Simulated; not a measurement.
# 80-atom supercell of bixbyite In2O3

What do PBEsol, HSE06 and r²SCAN give for the perfect crystal in this cell, and at what cost?

Method: density functional theory, PAW datasets, plane waves.

**1. The starting cell**

80 atoms (32 In, 48 O); a = 10.161 Å, b = 10.161 Å, c = 10.161 Å, α = 90.00°, β = 90.00°, γ = 90.00°.

Plan of the steps: (2) PBEsol cell relaxation at the single k point (½, ½, ½), on 1 × data-centre GPU with 8 threads; (3) HSE06 single point at the Γ point alone, on 1 × data-centre GPU with 8 threads; (4) r²SCAN single point at the Γ point alone, on 1 × data-centre GPU with 8 threads.

**2. PBEsol relaxation of the cell and the positions**

Input file in.yaml:

```yaml
crystal:
  lattice:
    - [10.161438, 0.000000, 0.000000]
    - [0.000000, 10.161438, 0.000000]
    - [0.000000, 0.000000, 10.161438]
  atoms:
    - { symbol: In, position: [0.250000, 0.250000, 0.250000] }
    - { symbol: In, position: [0.466008, 0.000000, 0.250000] }
    - { symbol: In, position: [0.033992, 0.000000, 0.750000] }
    - { symbol: In, position: [0.250000, 0.466008, 0.000000] }
    - { symbol: In, position: [0.750000, 0.033992, 0.000000] }
    - { symbol: In, position: [0.000000, 0.250000, 0.466008] }
    - { symbol: In, position: [0.000000, 0.750000, 0.033992] }
    - { symbol: In, position: [0.033992, 0.500000, 0.250000] }
    - { symbol: In, position: [0.250000, 0.033992, 0.500000] }
    - { symbol: In, position: [0.500000, 0.250000, 0.033992] }
    - { symbol: In, position: [0.533992, 0.500000, 0.250000] }
    - { symbol: In, position: [0.750000, 0.533992, 0.000000] }
    - { symbol: In, position: [0.250000, 0.966008, 0.000000] }
    - { symbol: In, position: [0.500000, 0.250000, 0.533992] }
    - { symbol: In, position: [0.533992, 0.000000, 0.750000] }
    - { symbol: In, position: [0.966008, 0.000000, 0.250000] }
    - { symbol: In, position: [0.750000, 0.250000, 0.250000] }
    - { symbol: In, position: [0.750000, 0.466008, 0.500000] }
    - { symbol: In, position: [0.250000, 0.533992, 0.500000] }
    - { symbol: In, position: [0.000000, 0.750000, 0.533992] }
    - { symbol: In, position: [0.000000, 0.250000, 0.966008] }
    - { symbol: In, position: [0.250000, 0.750000, 0.250000] }
    - { symbol: In, position: [0.500000, 0.750000, 0.466008] }
    - { symbol: In, position: [0.250000, 0.250000, 0.750000] }
    - { symbol: In, position: [0.466008, 0.500000, 0.750000] }
    - { symbol: In, position: [0.750000, 0.750000, 0.750000] }
    - { symbol: In, position: [0.250000, 0.750000, 0.750000] }
    - { symbol: In, position: [0.750000, 0.750000, 0.250000] }
    - { symbol: In, position: [0.750000, 0.250000, 0.750000] }
    - { symbol: In, position: [0.966008, 0.500000, 0.750000] }
    - { symbol: In, position: [0.750000, 0.966008, 0.500000] }
    - { symbol: In, position: [0.500000, 0.750000, 0.966008] }
    - { symbol: O, position: [0.390010, 0.154521, 0.382149] }
    - { symbol: O, position: [0.609990, 0.345479, 0.382149] }
    - { symbol: O, position: [0.109990, 0.154521, 0.617850] }
    - { symbol: O, position: [0.382149, 0.390010, 0.154521] }
    - { symbol: O, position: [0.382149, 0.609990, 0.345479] }
    - { symbol: O, position: [0.617850, 0.109990, 0.154521] }
    - { symbol: O, position: [0.154521, 0.382149, 0.390010] }
    - { symbol: O, position: [0.345479, 0.382149, 0.609990] }
    - { symbol: O, position: [0.154521, 0.617850, 0.109990] }
    - { symbol: O, position: [0.109990, 0.345479, 0.117850] }
    - { symbol: O, position: [0.117850, 0.109990, 0.345479] }
    - { symbol: O, position: [0.345479, 0.117850, 0.109990] }
    - { symbol: O, position: [0.609990, 0.654521, 0.117850] }
    - { symbol: O, position: [0.390010, 0.845479, 0.117850] }
    - { symbol: O, position: [0.845479, 0.882150, 0.109990] }
    - { symbol: O, position: [0.654521, 0.382149, 0.109990] }
    - { symbol: O, position: [0.882150, 0.109990, 0.845479] }
    - { symbol: O, position: [0.654521, 0.117850, 0.609990] }
    - { symbol: O, position: [0.845479, 0.117850, 0.390010] }
    - { symbol: O, position: [0.382149, 0.109990, 0.654521] }
    - { symbol: O, position: [0.890010, 0.345479, 0.617850] }
    - { symbol: O, position: [0.890010, 0.154521, 0.117850] }
    - { symbol: O, position: [0.882150, 0.390010, 0.345479] }
    - { symbol: O, position: [0.882150, 0.609990, 0.154521] }
    - { symbol: O, position: [0.109990, 0.845479, 0.882150] }
    - { symbol: O, position: [0.117850, 0.609990, 0.654521] }
    - { symbol: O, position: [0.117850, 0.390010, 0.845479] }
    - { symbol: O, position: [0.109990, 0.654521, 0.382149] }
    - { symbol: O, position: [0.617850, 0.890010, 0.345479] }
    - { symbol: O, position: [0.117850, 0.890010, 0.154521] }
    - { symbol: O, position: [0.345479, 0.882150, 0.390010] }
    - { symbol: O, position: [0.154521, 0.882150, 0.609990] }
    - { symbol: O, position: [0.345479, 0.617850, 0.890010] }
    - { symbol: O, position: [0.390010, 0.345479, 0.882150] }
    - { symbol: O, position: [0.609990, 0.154521, 0.882150] }
    - { symbol: O, position: [0.154521, 0.117850, 0.890010] }
    - { symbol: O, position: [0.890010, 0.654521, 0.882150] }
    - { symbol: O, position: [0.882150, 0.890010, 0.654521] }
    - { symbol: O, position: [0.654521, 0.882150, 0.890010] }
    - { symbol: O, position: [0.609990, 0.845479, 0.617850] }
    - { symbol: O, position: [0.390010, 0.654521, 0.617850] }
    - { symbol: O, position: [0.890010, 0.845479, 0.382149] }
    - { symbol: O, position: [0.617850, 0.609990, 0.845479] }
    - { symbol: O, position: [0.617850, 0.390010, 0.654521] }
    - { symbol: O, position: [0.382149, 0.890010, 0.845479] }
    - { symbol: O, position: [0.845479, 0.617850, 0.609990] }
    - { symbol: O, position: [0.654521, 0.617850, 0.390010] }
    - { symbol: O, position: [0.845479, 0.382149, 0.890010] }
kpoints:
  mp_grid: { grid: [1, 1, 1], shift: [0.5, 0.5, 0.5] }
hamiltonian:
  xc: pbesol
scf:
  occupations: { method: fermi_dirac, width: 0.01 }
relax:
  f_tol: 0.03
  max_steps: 80
  escape_saddle: false
  adjacent_minimum: "off"
  cell: { fix: [shape] }
output:
  forces: true
  eigenvalues: true
  populations: true
```

Further steps of the session: HSE06 single point; Single point with r²SCAN.

What does the calculation give? Wanted: for each run, top filled to lowest empty; energy; pressure.

The runs gave:

```
             level         time   k points  top filled to lowest empty (eV)  energy (eV/atom)  pressure (GPa)
PBEsol, relaxation  3.4 s (GPU)  (½, ½, ½)                             3.85        -2546.7934           -0.01
             HSE06   39 s (GPU)          Γ                             2.62        -2581.1145               -
            r²SCAN  4.8 s (GPU)          Γ                             1.64        -2586.1544               -
```

```
     quantity                                                                         value
   relaxation                                              2 recorded steps, 0.00 eV gained
largest shift                                                                        0.00 Å
 relaxed cell  a = 10.161 Å, b = 10.161 Å, c = 10.161 Å, α = 90.00°, β = 90.00°, γ = 90.00°
```

**In words.** The atoms kept their fractional positions, and energy and volume hardly changed. At the same k points, r²SCAN gives a spacing 0.99 eV smaller than the 2.62 eV of HSE06. The relaxation ran on other k points, so part of any difference from the later rows can come from the mesh. A measured gap of In32O48 is 2.7 eV (direct; quoted in “Macro- and microscopic properties of strontium doped indium oxide”, 2014, arxiv:1407.6471); the HSE06 2.62 eV misses it by -2.8 %. 2 values of this kind are on record (2.7 to 3.75 eV); this one was drawn at random, those with a stated uncertainty first. Other levels miss it by -39 % (r²SCAN). The calculated gaps hold no lattice vibrations or excitons. The HSE06 single point took about 8.2 times as long as the r²SCAN one on the same kind of device. With one k point the spacing samples only the states that fold onto it, so it can exceed the gap over the zone.

**Sources of the measured values.**

From “Macro- and microscopic properties of strontium doped indium oxide”, 2014, arxiv:1407.6471, for a bulk crystal of In32O48: band gap 2.7 ± 0.1 eV (direct).
